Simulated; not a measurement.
Crystal: LaTe.

```
CELL_PARAMETERS angstrom
0.00000 3.21800 3.21800
3.21800 0.00000 3.21800
3.21800 3.21800 0.00000
ATOMIC_POSITIONS crystal
La 0.00000 0.00000 0.00000
Te 0.50000 0.50000 0.50000
```

Base run:

```yaml
Program: an electronic-structure code
Functional: PBEsol
Potentials_or_basis: all-electron LAPW, scalar-relativistic
Cutoff: 163 eV
Density_cutoff: 653 eV
Basis_error_allowed: 0.001 eV/atom
k_mesh: 7 × 7 × 7
Occupations: fermi-dirac, width 0.05 eV
Spin: no spin polarisation
```

Its results: pressure -1.2 GPa.

Problem. The run is repeated on the same cell with these changes: functional from PBEsol to LDA. What comes out?

Solution. Pressure -2.5 GPa.

LDA binds more tightly than PBEsol, so the same cell stands under less pressure.

Not every run made on this cell is shown here.

Wall-clock times with 2 atoms in the input: LDA band structure, 6.9 s; PBEsol band structure, 7.3 s. They ran on 2 threads of Arm Neoverse V1. This isn't a like-for-like benchmark. The hosts were shared, and the program was a development build.
